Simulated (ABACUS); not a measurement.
# CaF2 (Fluorite) (Fm-3m) in ABACUS: a series of runs, part 2 of 2

ABACUS 3.10.1.

## Step 4: Single point, PBE

Contents of run_abacus.py:

```python
"""ABACUS run from a structure file: ASE reads it, the script writes STRU, KPT and INPUT."""
import re
import subprocess
import spglib
from ase import Atoms
from ase.io import read
from ase.units import Bohr

atoms = read("CaF2.cif")
cell, frac, numbers = spglib.standardize_cell((atoms.cell[:], atoms.get_scaled_positions(), atoms.numbers), to_primitive=True, symprec=1e-4)
atoms = Atoms(numbers=numbers, cell=cell, scaled_positions=frac, pbc=True)  # the primitive cell
atoms = atoms[(-atoms.numbers).argsort(kind="stable")]  # ABACUS lists atoms element by element
pseudo = {'Ca': 'Ca.upf', 'F': 'F.upf'}
orbital = {'Ca': 'Ca_confined-atom_9au_4s3p3d1f.orb', 'F': 'F_confined-atom_6au_3s3p2d1f.orb'}
magmoms = None
kmesh = [6, 6, 6]
params = {
    'suffix': 'CaF2',
    'calculation': 'scf',
    'basis_type': 'lcao',
    'pseudo_dir': './',
    'orbital_dir': './',
    'symmetry': 1,
    'dft_functional': 'pbe',
    'ecutwfc': 100,
    'pseudo_rcut': 7,
    'nspin': 1,
    'nbands': 16,
    'ks_solver': 'genelpa',
    'smearing_method': 'fd',
    'smearing_sigma': 0.00367493,
    'scf_thr': 1e-07,
    'scf_nmax': 100,
    'mixing_type': 'broyden',
    'mixing_beta': 0.7,
    'cal_force': 1,
    'cal_stress': 1,
    'out_mul': 1,
}

symbols = atoms.get_chemical_symbols()
elements = list(dict.fromkeys(symbols))
lines = ["ATOMIC_SPECIES"] + [f"{e} {atoms.get_masses()[symbols.index(e)]:.4f} {pseudo[e]}" for e in elements]
if orbital:
    lines += ["", "NUMERICAL_ORBITAL"] + [orbital[e] for e in elements]
lines += ["", "LATTICE_CONSTANT", f"{1 / Bohr:.10f}", "", "LATTICE_VECTORS"]
lines += [" ".join(f"{x:.10f}" for x in v) for v in atoms.cell]
lines += ["", "ATOMIC_POSITIONS", "Direct"]
for e in elements:
    lines += ["", e, "0.0", str(symbols.count(e))]
    for i, p in enumerate(atoms.get_scaled_positions(wrap=False)):
        if symbols[i] == e:
            mag = "" if magmoms is None else " mag " + " ".join(str(x) for x in (magmoms[i] if isinstance(magmoms[i], list) else [magmoms[i]]))
            lines.append(" ".join(f"{x:.10f}" for x in p) + " 1 1 1" + mag)
open("STRU", "w").write("\n".join(lines) + "\n")
open("KPT", "w").write("K_POINTS\n0\nGamma\n%d %d %d 0 0 0\n" % tuple(kmesh))
open("INPUT", "w").write("INPUT_PARAMETERS\n" + "".join(f"{k:<20s}{v}\n" for k, v in params.items()))

done = subprocess.run(['mpirun', '-np', '4', 'abacus'])
if done.returncode:
    raise SystemExit(done.returncode)
log = open("OUT.CaF2/running_scf.log").read()
print("final energy (eV):", re.findall(r"FINAL_ETOT_IS (\S+)", log))
```

CaF2.cif is that of step 3.

Potentials or basis: PseudoDojo NC SR 0.4.1 PBE standard, TZDP LCAO (the cutoffs set its grid).

Run with:

```console
$ OMP_NUM_THREADS=1 python run_abacus.py > log
```

running log:

```text
ABACUS v3.10.1

               Atomic-orbital Based Ab-initio Computation at UStc

 ------------------------------------------------------------------------------------

 READING GENERAL INFORMATION
                           global_out_dir = OUT.CaF2/
                           global_in_card = INPUT
                               pseudo_dir = ./
                              orbital_dir = ./
                                    DSIZE = 4
                                    GSIZE = 1

 READING UNITCELL INFORMATION
                                    ntype = 2
                  lattice constant (Bohr) = 1.88973
              lattice constant (Angstrom) = 1

 READING ATOM TYPE 1
                               atom label = Ca
                      L=0, number of zeta = 4
                      L=1, number of zeta = 3
                      L=2, number of zeta = 3
                      L=3, number of zeta = 1
             number of atom for this type = 1

 READING ATOM TYPE 2
                               atom label = F
                      L=0, number of zeta = 3
                      L=1, number of zeta = 3
                      L=2, number of zeta = 2
                      L=3, number of zeta = 1
             number of atom for this type = 2

                        TOTAL ATOM NUMBER = 3
DIRECT COORDINATES
    atom                   x                   y                   z     mag                  vx                  vy                  vz
taud_Ca1            0.0000000000        0.0000000000        0.0000000000  0.0000        0.0000000000        0.0000000000        0.0000000000
taud_F1            0.7500000000        0.7500000000        0.7500000000  0.0000        0.0000000000        0.0000000000        0.0000000000
taud_F2            0.2500000000        0.2500000000        0.2500000000  0.0000        0.0000000000        0.0000000000        0.0000000000

                          Volume (Bohr^3) = 274.911
                             Volume (A^3) = 40.7375

 Lattice vectors: (Cartesian coordinate: in unit of a_0)
                   +0              +2.731              +2.731
               +2.731                  +0              +2.731
               +2.731              +2.731                  +0
 Reciprocal vectors: (Cartesian coordinate: in unit of 2 pi/a_0)
            -0.183083           +0.183083           +0.183083
            +0.183083           -0.183083           +0.183083
            +0.183083           +0.183083           -0.183083
 The esolver type has been set to : ksdft_lcao

                PAO radial cut off (Bohr) = 7

 Read in pseudopotential file is Ca.upf
                     pseudopotential type = NC
          exchange-correlation functional = PBE
                 nonlocal core correction = 1
                        valence electrons = 10
                                     lmax = 2
                           number of zeta = 3
                     number of projectors = 6
                           L of projector = 0
[... 5 lines left out ...]
                PAO radial cut off (Bohr) = 7

 Read in pseudopotential file is F.upf
                     pseudopotential type = NC
          exchange-correlation functional = PBE
                 nonlocal core correction = 1
                        valence electrons = 7
                                     lmax = 2
[... 162 lines left out ...]
         searching radius unit is (Bohr)) = 1.89
                         PeriodicBoundary = 1
                        Radius(unit:lat0) = 11.5
                                   glayer = [ 5, 5, 5 ]
                             glayer_minus = [ 4, 4, 4 ]

Find the coordinate range of the input atom(unit:lat0).
                                  min_tau = [ -21.8, -21.8, -21.8 ]
                                  max_tau = [ 25.9, 25.9, 25.9 ]
                                BoxNumber = [ 9, 9, 9 ]

 SETUP EXTENDED REAL SPACE GRID FOR GRID INTEGRATION
                          real space grid = [ 48, 48, 48 ]
                 big cell numbers in grid = [ 12, 12, 12 ]
             meshcell numbers in big cell = [ 4, 4, 4 ]
                        extended fft grid = [ 19, 19, 19 ]
                dimension of extened grid = [ 51, 51, 51 ]
                            UnitCellTotal = 125
              Atom number in sub-FFT-grid = 3
    Local orbitals number in sub-FFT-grid = 93
                                ParaV.nnr = 140239
                                 init_chg = atomic

 LCAO ALGORITHM --------------- ION=   1  ELEC=   1--------------------------------

 Density error is 0.088001618907
----------------------------------------------------------
     Energy           Rydberg                 eV
----------------------------------------------------------
 E_KohnSham     -176.4402180277      -2400.5923215394
 E_Harris       -172.0954753582      -2341.4790648896
 E_Fermi        0.2139985381         2.9115994814
----------------------------------------------------------
[... 91 lines left out ...]
 Density error is 1.06092781451e-08
----------------------------------------------------------
     Energy           Rydberg                 eV
----------------------------------------------------------
 E_KohnSham     -176.5679029899      -2402.3295645735
 E_KS(sigma->0) -176.5679029899      -2402.3295645735
 E_Harris       -176.5679025641      -2402.3295587810
 E_band         -13.5492663504       -184.3472260845
 E_one_elec     -64.3466961901       -875.4817156603
 E_Hartree      44.9122602492        611.0626494479
 E_xc           -37.0814897652       -504.5195511356
 E_Ewald        -120.0519772837      -1633.3909472254
 E_entropy(-TS) 0.0000000000         0.0000000000
 E_descf        0.0000000000         0.0000000000
 E_exx          0.0000000000         0.0000000000
 E_Fermi        0.6458619250         8.7874023007
----------------------------------------------------------

 charge density convergence is achieved
 final etot is -2402.3295646 eV
 EFERMI = 8.7874023007 eV

 STATE ENERGY(eV) AND OCCUPATIONS    NSPIN == 1
 1/16 kpoint (Cartesian) = 0.0000 0.0000 0.0000 (1165 pws)
       1       -32.6441     0.00925926
       2       -16.4504     0.00925926
       3       -15.6792     0.00925926
       4       -13.5759     0.00925926
       5       -13.5759     0.00925926
       6       -13.5759     0.00925926
[... 8 lines left out ...]
      15        12.5739    1.19478e-35
      16        14.6205    2.00073e-53
[... 76 lines left out ...]
       3       -15.9217       0.222222
       4       -13.6249       0.222222
       5       -13.5721       0.222222
       6       -13.2286       0.222222
[... 8 lines left out ...]
      15        13.0014    5.54961e-38
      16        13.9041    8.00548e-46

[... levels at 10 further k points ...]

 correction force for each atom along direction 1 is 4.48519e-14
 correction force for each atom along direction 2 is 4.67982e-14
 correction force for each atom along direction 3 is 4.83566e-14
------------------------------------------------------------------------------------------
 TOTAL-FORCE (eV/Angstrom)
------------------------------------------------------------------------------------------
                       Ca1         0.0000000000         0.0000000000         0.0000000000
                        F1         0.0000000000         0.0000000000         0.0000000000
                        F2         0.0000000000         0.0000000000         0.0000000000
------------------------------------------------------------------------------------------

----------------------------------------------------------------
 TOTAL-STRESS (KBAR)
----------------------------------------------------------------
        20.7256105307         0.0000000000        -0.0000000000
         0.0000000000        20.7256105307         0.0000000000
        -0.0000000000         0.0000000000        20.7256105307
----------------------------------------------------------------
 TOTAL-PRESSURE: 20.725611 KBAR

 --------------------------------------------
 !FINAL_ETOT_IS -2402.3295645734892787 eV
 --------------------------------------------
```

What came out:

```yaml
Free_energy: -2402.3296 eV
Pressure: 2.1 GPa
Band_gap_on_the_k_mesh: 7.38 eV, indirect (least direct gap 7.63 eV)
Mulliken_charges: Ca +0.83; F -0.42 e
```

Levels at points of the mesh, in eV from the valence-band top:
```csv
k point,band 10,band 11,band 12,band 13,band 14,band 15
"(0.00, 0.00, 0.00)",-0.25,-0.25,-0.25,7.38,9.17,9.17
"(0.50, 0.50, 0.50)",-1.23,-0.83,-0.83,9.39,9.39,9.76
"(0.50, 0.50, 0.00)",-0.36,-0.36,0.00,8.14,9.53,10.08
```

Caveat: the atomic orbitals were generated for these runs and aren't a published set; Mulliken charges move with the basis; the basis of atomic orbitals isn't converged, which shifts pressures, moduli and gaps.

## Step 5: Single point, PBE

run_abacus.py, as its differences from that of step 4:

```diff
@@ -13,3 +13,3 @@
 pseudo = {'Ca': 'Ca.upf', 'F': 'F.upf'}
-orbital = {'Ca': 'Ca_confined-atom_9au_4s3p3d1f.orb', 'F': 'F_confined-atom_6au_3s3p2d1f.orb'}
+orbital = {}
 magmoms = None
@@ -19,8 +19,7 @@
     'calculation': 'scf',
-    'basis_type': 'lcao',
+    'basis_type': 'pw',
     'pseudo_dir': './',
-    'orbital_dir': './',
     'symmetry': 1,
     'dft_functional': 'pbe',
-    'ecutwfc': 100,
+    'ecutwfc': 84,
     'pseudo_rcut': 7,
@@ -28,6 +27,6 @@
     'nbands': 16,
-    'ks_solver': 'genelpa',
+    'ks_solver': 'dav',
     'smearing_method': 'fd',
     'smearing_sigma': 0.00367493,
-    'scf_thr': 1e-07,
+    'scf_thr': 1e-08,
     'scf_nmax': 100,
@@ -37,3 +36,3 @@
     'cal_stress': 1,
-    'out_mul': 1,
+    'kpar': 4,
 }
```

CaF2.cif is that of step 4.

Potentials or basis: PseudoDojo NC SR 0.4.1 PBE standard, plane waves.

Run with:

```console
$ OMP_NUM_THREADS=1 python run_abacus.py > log
```

Results (log left out):

* Free energy: -2402.3730 eV
* Pressure: 1.9 GPa
* Band gap on the k mesh: 7.33 eV, indirect (least direct gap 7.58 eV)

Levels at points of the mesh, in eV from the valence-band top:
```csv
k point,band 10,band 11,band 12,band 13,band 14,band 15
"(0.00, 0.00, 0.00)",-0.25,-0.25,-0.25,7.33,9.19,9.19
"(0.50, 0.50, 0.50)",-1.23,-0.83,-0.83,9.40,9.40,9.77
"(0.50, 0.50, 0.00)",-0.36,-0.36,0.00,8.14,9.54,10.10
```

## Step 6: Overview

```tsv
potentials or basis	cutoff (eV)	SCF threshold on the density	eigensolver	gap on the mesh (eV)	pressure (GPa)
PseudoDojo NC SR 0.4.1 PBE standard, DZP LCAO (the cutoffs set its grid)	1361	1e-07	genelpa	7.31	2.7
PseudoDojo NC SR 0.4.1 PBE standard, TZDP LCAO (the cutoffs set its grid)	1361	1e-07	genelpa	7.38	2.1
PseudoDojo NC SR 0.4.1 PBE standard, plane waves	1143	1e-08	dav	7.33	1.9
```

Alike in all rows: task single point; level PBE; no spin polarisation; cell as given; k mesh 6 × 6 × 6; smearing fermi-dirac 0.05 eV.

Caveats: the atomic orbitals were generated for these runs and aren't a published set (some runs); the basis of atomic orbitals isn't converged, which shifts pressures, moduli and gaps (some runs).

Total energies depend on the potentials used, so only differences within one code and one set of settings carry meaning.
